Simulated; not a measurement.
CsPbBr3 with a Cs vacancy: Gradients around a point defect

Defect: a Cs vacancy, cell charge -1, 19 atoms; a supercell of CsPbBr3 (cubic perovskite type, Pm-3m) built from a structure deposited in the COD, with the ions relaxed around the defect (PBE).

Space group Im-3m (No. 229); a = 11.7400 Å.

| site | Wyckoff | site symmetry | x | y | z |
| --- | --- | --- | --- | --- | --- |
| Cs | 6b | 4/mm.m | 0.0000 | 0.0000 | 0.5000 |
| Pb | 8c | .-3m | 0.2500 | 0.2500 | 0.2500 |
| Br | 24h | m.m2 | 0.0000 | 0.2602 | 0.2602 |

One atom of each set is listed; the run and its k-mesh use a cell of 19 atoms with edges of 10.17, 10.17, 10.17 Å.

The vacancy sits at fractional position (0.0000, 0.0000, 0.0000).

Level of theory: DFT, PBE, plane waves and PAW, scalar-relativistic, 420 eV cutoff, Γ-centred 2×2×2 k-points, Fermi–Dirac smearing 0.01 eV, cell charge -1.

V_zz is the principal component of the electric field gradient with the largest magnitude, η = (V_xx − V_yy)/V_zz and C_Q = eQV_zz/h.

Moments used: Q(79Br) = 308.7 mb; Q(133Cs) = -3.430 mb. A dash for C_Q marks nuclei without such a moment.

The last gradient column comes from a run on the pure host: its own cell of 5 atoms at the same lattice, PBE, 6×6×6 k-points, ions relaxed with PBE. Small differences can come from the two k-meshes.

Task: What gradients do the nuclei at and around the defect feel?

Result: The run is not spin-polarised.

```json
{"site": "Br", "atoms alike": "12", "distance (Å)": "4.32", "to the next image (Å)": "7.09", "V_zz (10²¹ V/m²)": "20.5", "η": "0.09", "C_Q (MHz)": "153", "V_zz (η) in the pure host": "20.4 (0.00)"}
{"site": "Pb", "atoms alike": "4", "distance (Å)": "5.08", "to the next image (Å)": "5.08", "V_zz (10²¹ V/m²)": "4.71", "η": "0.00", "C_Q (MHz)": "–", "V_zz (η) in the pure host": "0.00"}
{"site": "Cs", "atoms alike": "3", "distance (Å)": "5.87", "to the next image (Å)": "5.87", "V_zz (10²¹ V/m²)": "1.63", "η": "0.00", "C_Q (MHz)": "-0.135", "V_zz (η) in the pure host": "0.00"}
```

Against the pure host, among the host's own atoms, the gradient tensor moves most on Pb at 5.08 Å, by 4.71 along its most changed direction (V_zz from 0.00 to 4.71); on Cs, the farthest listed (5.87 Å), it moves by 1.63.

The defect repeats with the cell of 19 atoms, so it feels its images. Pb and Cs lie about as near to a second image as to the first, so V_zz and η there (zeros too) aren't those beside a lone defect. This high-symmetry form of CsPbBr3 is unstable when cold, to tilts of the octahedra. The symmetry of the cell holds that distortion back, wholly or in part, and it would change the field gradients, the more the larger the distortion. A uniform background compensates the cell's charge. Spin–orbit coupling is left out, which by the program's warning shifts gradients at and beside Pb by some per cent, and by up to a factor of two.

The relaxation (3 steps) took 55 s of wall time (55 s of CPU time) and 1.1 GiB at its peak, on 1 thread of Arm Neoverse V1 (aarch64; 8 cores open to the job, memory cap 2.5 GiB, no GPU), a shared host with a load of 0.4 a core.
